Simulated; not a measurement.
# Sc2Si2O7: a short molecular-dynamics run

A trajectory of Sc2Si2O7, a database structure with 11 atoms that was not relaxed first: 60 steps of 3 fs under a Nosé-Hoover thermostat at 300 K.

Program: an electronic-structure code. Level of theory: DFT PBE, plane waves, PAW, scalar-relativistic, no spin polarisation. These are calculated values, not measurements.

The cell holds 11 atoms (O7Sc2Si2): a = 5.354 Å, b = 5.354 Å, c = 4.700 Å, α = 82.07°, β = 82.07°, γ = 105.20°.

Coordinates:

```xyz
11
Lattice="3.2521 4.2535 0.0000 3.2521 -4.2535 0.0000 1.0676 0.0000 -4.5768" Properties=species:S:1:pos:R:3 pbc="T T T"
Sc    3.7859   -1.7014   -2.2884
Sc    3.7859    1.7014   -2.2884
Si    1.5123    0.0000   -0.2929
Si    6.0595    0.0000   -4.2839
O     0.0000    0.0000    0.0000
O     3.4400    0.0000   -3.5104
O     4.1317    0.0000   -1.0664
O     1.9132    1.2760   -1.2312
O     5.6585    1.2760   -3.3456
O     5.6585   -1.2760   -3.3456
O     1.9132   -1.2760   -1.2312
```

The structure above is the start of the run; the results belong to its end.

| quantity | value |
| --- | --- |
| length | 60 steps of 3 fs |
| temperature, first and last step | 300 and 337 K |
| temperature, second half | mean 364 K, from 173 to 571 K |
| potential energy, second half | -49 meV/atom from the start |
| largest change of the conserved energy | 2.14 meV/atom |
| mean square displacement, second half | Si 0.024, O 0.017, Sc 0.005 Å² |

What this shows: Against a set 300 K the second half averages 364 K with a spread of 111 K (in equilibrium 11 atoms would scatter by about 77 K, over a far longer run); the potential energy of that half lies 49 meV/atom under the start, so the atoms have moved to lower-lying arrangements, and the energy set free heats the cell. The conserved energy strays from its start by at most 2.14 meV/atom, 4.3 % of the mean kinetic energy, fair for a step of 3 fs. No atom gets farther than 0.26 Å from its start, with the drift of the whole removed, against a typical distance of 1.6 Å between sites at the start. A run of 180 fs with 11 atoms shows the motion but fixes no equilibrium value. The k-mesh is coarse.

Q: Write an input and a launch command for the first run that leads to these results.

The input that was used; it is not the only one that fits:

Contents of input.yaml:

```yaml
crystal:
  lattice:
    - [3.252084, 4.253488, 0.0]
    - [3.252084, -4.253488, 0.0]
    - [1.067576, 0.0, -4.576793]
  atoms:
    - { symbol: Sc, position: [0.3, 0.7, 0.5] }
    - { symbol: Sc, position: [0.7, 0.3, 0.5] }
    - { symbol: Si, position: [0.222, 0.222, 0.064] }
    - { symbol: Si, position: [0.778, 0.778, 0.936] }
    - { symbol: O, position: [0.0, 0.0, 0.0] }
    - { symbol: O, position: [0.403, 0.403, 0.767] }
    - { symbol: O, position: [0.597, 0.597, 0.233] }
    - { symbol: O, position: [0.4, 0.1, 0.269] }
    - { symbol: O, position: [0.9, 0.6, 0.731] }
    - { symbol: O, position: [0.6, 0.9, 0.731] }
    - { symbol: O, position: [0.1, 0.4, 0.269] }
kpoints:
  mp_grid: { grid: [3, 3, 3] }
magnetization:
  spin_polarized: false
scf:
  occupations: { method: gaussian, width: 0.1 }
hamiltonian:
  pseudopotentials: { kind: paw }
  xc: pbe
basis:
  ecutwfc: 420
md:
  timestep: 3.0
  n_steps: 60
  ensemble: nvt_nose_hoover
  temperature: 300.0
  initial_velocities: maxwell_boltzmann
  seed: 100839
```

Run with:

```sh
dft run input.yaml --threads 2 --pin off --max-ram 2560MiB --backend cpu --events-out ev --progress --plain --runs-dir out
```

Cost: the run behind this (11 atoms in its input) took 2.9 min (wall time) on 2 threads of Intel Xeon Platinum 8488C (Sapphire Rapids). The host was shared with other jobs. The program was a development build.
